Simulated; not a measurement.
E(M) for CrB (Cmcm)

The geometry is a structure as deposited in COD, held fixed and not relaxed.

The runs share PBE, 10×10×10 k mesh, Fermi–Dirac smearing of 0.1 eV. PAW means the program on its default frozen-core files; LAPW is all-electron LAPW. Site moments are integrated in spheres about the atoms, whose radii differ between the methods.

The first input and its command:

```yaml
crystal:
  lattice:
    - [1.4845, -3.929, 0.0]
    - [1.4845, 3.929, 0.0]
    - [0.0, 0.0, 2.932]
  atoms:
    - { symbol: Cr, position: [0.8555, 0.1445, 0.25], spin: 3.0 }
    - { symbol: Cr, position: [0.1445, 0.8555, 0.75], spin: 3.0 }
    - { symbol: B, position: [0.565, 0.435, 0.25] }
    - { symbol: B, position: [0.435, 0.565, 0.75] }
magnetization:
  spin_polarized: true
kpoints:
  mp_grid: { grid: [10, 10, 10] }
scf:
  occupations: { method: fermi_dirac, width: 0.1 }
  lower_state_search: "off"
hamiltonian:
  xc: pbe
  pseudopotentials: { kind: paw }
output:
  forces: true
  stress: true
  eigenvalues: true
  populations: true
  dos: { projected: true, de: 0.1, e_range: [-8, 5] }
  write_density: true
  write_potential: true
  elf: true
  volumetric_format: npy
```

Command: `dft run input.yaml --threads 2 --pin off --max-ram 6144MiB --backend cpu --events-out ev --progress --plain --runs-dir out`

The input for «total moment held at 2.8 μB» by PAW differs from it in these lines, output keys apart:

```diff
-    - { symbol: Cr, position: [0.8555, 0.1445, 0.25], spin: 3.0 }
-    - { symbol: Cr, position: [0.1445, 0.8555, 0.75], spin: 3.0 }
+    - { symbol: Cr, position: [0.8555, 0.1445, 0.25], spin: 1.4 }
+    - { symbol: Cr, position: [0.1445, 0.8555, 0.75], spin: 1.4 }
+  initial_magnetization: 2.8
+  spin_locking: { lock_magnetization: hard }
```

The input for «total moment held at 0.7 μB» by LAPW differs from it in these lines, output keys apart:

```diff
-    - { symbol: Cr, position: [0.8555, 0.1445, 0.25], spin: 3.0 }
-    - { symbol: Cr, position: [0.1445, 0.8555, 0.75], spin: 3.0 }
+    - { symbol: Cr, position: [0.8555, 0.1445, 0.25], spin: 0.35 }
+    - { symbol: Cr, position: [0.1445, 0.8555, 0.75], spin: 0.35 }
+  initial_magnetization: 0.7
+  spin_locking: { lock_magnetization: hard }
-  pseudopotentials: { kind: paw }
+  pseudopotentials: { kind: all_electron, lapw: { basis_error: 0.001 } }
```

Each run fixes M = N↑ − N↓ with two Fermi levels; the holding field B = (E_F↑ − E_F↓)/2μB is the slope of the free energy against M over μB. Energies count from each method's free run. The held moment starts spread evenly over Cr1, Cr2.

Problem. Does the cell keep a net moment when the moments are free, and how does its energy change with a held moment?

Solution. The free run has no net moment (M = 0.00 μB). 
| M (μB/cell) | ΔF PAW (meV/cell) | ΔF LAPW (meV/cell) | B, PAW (T) | largest site moment, PAW (μB) | pressure, PAW (GPa) |
| --- | --- | --- | --- | --- | --- |
| 0.00 | 0.0 | – | – | 0.00 | -6.4 |
| 0.20 | +2.3 | – | +399 | 0.09 | -6.3 |
| 0.40 | +9.2 | +9.2 | +789 | 0.18 | -6.2 |
| 0.70 | +27.9 | +27.7 | +1364 | 0.32 | -5.7 |
| 1.00 | +56.8 | – | +1976 | 0.46 | -5.1 |
| 1.50 | +132.7 | – | +3359 | 0.69 | -3.4 |
| 2.00 | +254.6 | – | +5189 | 0.92 | -1.0 |
| 2.80 | +592.7 | +591.3 | +9140 | 1.27 | 4.6 |

Problem. The unpolarised density of states at the Fermi level, averaged over the smearing, is 2.93 states/eV per cell. What Stoner enhancement follows from the smallest held moment?

Solution. S = M/(μB·B·N) = 0.20/(0.0231 eV × 2.93/eV) ≈ 3, so I·N/2 ≈ 0.66; the Stoner criterion for ferromagnetism asks for 1. On this mesh S is a rough figure.

Problem. Check μB·B = dF/dM between M = 1.00 and 1.50 μB with the PAW numbers.

Solution. ΔF/ΔM = +75.9 meV / 0.50 = +151.8 meV per μB, which is +2622 T with μB = 0.05788 meV/T. The mean of the two holding fields is +2667 T. The slope equals the mean of B over the step, so the two agree where B(M) is nearly straight between its ends, and here they lie within a tenth of each other.

Separate runs put a uniform field on the spins (g = 2):

| field (T) | M PAW (μB/cell) | M LAPW (μB/cell) |
| --- | --- | --- |
| 300 | 0.150 | 0.151 |
| 600 | 0.302 | 0.304 |

The runs typed with the search for lower states off end where their start leads. These are results for the start and cell typed. The real compound can order otherwise, in a larger cell, or not at all, since semilocal functionals at zero temperature often overstate magnetism.

Run times: 18 timed runs behind this (inputs of 4 atoms) needed 3.5 to 99 s of wall time each (median 10 s), on 2 threads of Intel Xeon Platinum 8488C (Sapphire Rapids). The hosts were shared, and the program was a development build.
